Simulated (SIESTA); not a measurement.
AgI:

```
CELL_PARAMETERS angstrom
0.00000 3.23650 3.23650
3.23650 0.00000 3.23650
3.23650 3.23650 0.00000
ATOMIC_POSITIONS crystal
I 0.75000 0.75000 0.75000
Ag 0.00000 0.00000 0.00000
```

Measurements of this composition are mostly on another form, of space group No. 229.

Program: SIESTA 5.4.2. Alike in all runs: no spin polarisation; cell as given; k mesh 7 × 7 × 7; smearing fermi-dirac 0.05 eV; grid cutoff 800 Ry; energy shift 0.003 Ry.

Order these runs on this cell by their pressure, lowest first.
A. level PBEsol; potentials or basis PseudoDojo 0.4 standard (PBEsol files), DZP (energy shift 0.003 Ry; two zetas on semicore shells)
B. level LDA; potentials or basis PseudoDojo 0.4 standard (LDA files), DZP (energy shift 0.003 Ry; two zetas on semicore shells)
C. level PBE; potentials or basis PseudoDojo 0.4 standard (PBE files), DZP (energy shift 0.003 Ry; two zetas on semicore shells); broadening (eV) 0.3 eV; window to (eV) 40 eV; optical mesh offset true

B (-1.6 GPa), A (0.2 GPa), C (2.8 GPa).

Caveats: short orbitals over semicore shells can move pressures by several GPa; the basis of atomic orbitals isn't converged, which shifts pressures, moduli and gaps; the basis holds too few empty states to meet the f-sum rule, so the spectrum is short of weight at high energy (some runs).

Cost: 3 timed runs behind this (inputs of 2 atoms) needed 20 to 40 s of wall time each, on one thread of Arm Neoverse V1. Among them: LDA band structure, 20 s; PBEsol band structure, 23 s. Launch command of the longest: `siesta AgI.fdf > AgI.out 2>&1`. Each time covers all that its run computed. The hosts were shared with other jobs.
